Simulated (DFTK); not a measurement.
CsAu under changes of volume

One of the cells (38.600 Å³/atom); the others are scaled copies at fixed shape and fractional positions:

```xyz
2
Lattice="4.2580 0.0000 0.0000 0.0000 4.2580 0.0000 0.0000 0.0000 4.2580" Properties=species:S:1:pos:R:3 pbc="T T T"
Au    0.0000    0.0000    0.0000
Cs    2.1290    2.1290    2.1290
```

- Program: DFTK 0.8.2
- Functional: PBE
- Potentials or basis: dojo.nc.sr.pbe.v0_4_1.standard.upf (PBE)
- Cutoff: 1034 eV
- k mesh: 6 × 6 × 6
- Occupations: fermi-dirac, width 0.05 eV
- Spin: no spin polarisation

| volume (Å³/atom) | energy over the lowest point (meV/atom) | pressure (GPa) | gap on the mesh (eV) |
| --- | --- | --- | --- |
| 36.284 | ? | ? | ? |
| 37.056 | 20.22 | 1.6 | 0.92 |
| 37.828 | 13.33 | 1.3 | 0.95 |
| 38.600 | 8.02 | 0.9 | 0.98 |
| 39.372 | 4.12 | 0.7 | 1.01 |
| 40.144 | 1.49 | 0.4 | 1.04 |
| 40.916 | 0.00 | 0.2 | 1.06 |

Q: What does the run at 36.284 Å³/atom give?

A: Energy over the lowest point 28.88 meV/atom; pressure 2.0 GPa; gap on the mesh 0.89 eV.

Worked out: A Birch-Murnaghan fit of order 3 (a polynomial in V^(-2/3)) to the other rows has its minimum at 41.68 Å³/atom, just outside them, with B0 = V·E''(V) = 10.3 GPa and B' = 4.8. It gives 28.87 meV/atom at 36.284 Å³/atom, against the run's 28.88, and -dE/dV = 2.0 GPa, against 2.0. A straight line through the other rows of the gap, of slope 1.44 eV per unit of ln V, extrapolates to 0.89 eV, against the run's 0.89.

Energies are extrapolated to zero smearing.

Caveats: the minimum lies near or beyond the end of the volumes run; spin-orbit coupling is left out, which moves the levels of the heavy elements.

A mesh can miss the band edges.

Run times: 7 timed runs behind this (PBE single point; inputs of 2 atoms) took 64 to 71 s of wall time each (median 67 s), on one thread of Intel Xeon Platinum 8488C (Sapphire Rapids). Launch command: `julia --threads=1 run.jl`. The hosts were shared, so the times are rough.
